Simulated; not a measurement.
Axial (c/a) deformation path in ScGeAu

Level of theory: DFT PBEsol, scalar-relativistic, plane waves, PAW. Settings: plane waves to 420 eV, k-mesh 15×15×8 (Γ-centred), Gaussian smearing 0.15 eV. Spin–orbit coupling is left out, which can shift energies with elements as heavy as these. No spin polarisation. Energies are free energies at this smearing, counted from the undisturbed cell; pressure is positive in compression.

The undisturbed cell (relaxed at this level; it needn't be the usual structure):

```yaml
crystal:
  lattice:
    - [4.31020, 0.00000, 0.00000]
    - [-2.15510, 3.73275, 0.00000]
    - [0.00000, 0.00000, 6.78660]
  atoms:
    - { symbol: Sc, position: [0.00000, 0.00000, 0.00215] }
    - { symbol: Sc, position: [0.00000, 0.00000, 0.50215] }
    - { symbol: Ge, position: [0.33333, 0.66667, 0.29761] }
    - { symbol: Ge, position: [0.66667, 0.33333, 0.79761] }
    - { symbol: Au, position: [0.33333, 0.66667, 0.69944] }
    - { symbol: Au, position: [0.66667, 0.33333, 0.19944] }
```

At fixed volume and fractional coordinates, lengths along (0.000, 0.000, 1.000) are scaled against those across it; ρ is that ratio over its starting value. The cell is metallic on the mesh throughout.

(ρ, ΔE (meV/atom)): (0.850, 153.5), (0.920, 39.3), (1.000, 0.0), (1.100, 45.1), (1.200, 145.3)

Cost: 5 runs of about 6.1 core-minutes in all, on Arm Neoverse V1 (shared hosts).